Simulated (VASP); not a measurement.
Input of a VASP 6.6.1 run:

INCAR

```
SYSTEM = CuF2
  PREC = Accurate
  ENCUT = 600
  EDIFF = 1E-7
  ISMEAR = 0
  SIGMA = 0.1
  LREAL = .False.
  LASPH = .True.
  NELM = 100
  ALGO = Normal
  ISIF = 3
  LWAVE = .False.
  LCHARG = .False.
  GGA = CA
  IBRION = 2
  NSW = 90
  EDIFFG = -0.005
```

Contents of KPOINTS:

```
regular mesh
0
Gamma
  12 8 8
  0 0 0
```

POSCAR

```
CuF2
1.0
    3.2914213900      0.0000000000      0.0000000000
    0.0000000000      4.5233182600      0.0000000000
   -2.6904918900      0.0000000000      4.5735436000
Cu F
2 4
Direct
    0.5000000000      0.5000000000      0.5000000000
    0.5000000000      0.0000000000      0.0000000000
    0.7624279400      0.2007877800      0.7931126500
    0.2375720600      0.7007877800      0.7068873500
    0.7624279400      0.2992122200      0.2931126500
    0.2375720600      0.7992122200      0.2068873500
```

Potentials or basis: VASP PAW LDA potentials, release 64 (Cu, F).

Launch:

```bash
$ cat potpaw_LDA.64/Cu/POTCAR potpaw_LDA.64/F/POTCAR > POTCAR
$ mpirun -np 1 vasp_std > vasp.out
```

(1) Predict the band gap on the k mesh.

(2) Predict the relaxed volume.

## Answers

(1) none (metal or under the smearing width).

(2) 10.54 Å³/atom.

Caveat: the run has no spin polarisation; semilocal functionals often make such compounds metallic where correlation or magnetic order opens a gap, which also shifts bond lengths.

The LDA cell relaxation behind this (6 atoms in its input) took 3 h on one MPI rank of Intel Xeon Platinum 8488C (Sapphire Rapids). The host was shared with other jobs, which can slow a run.
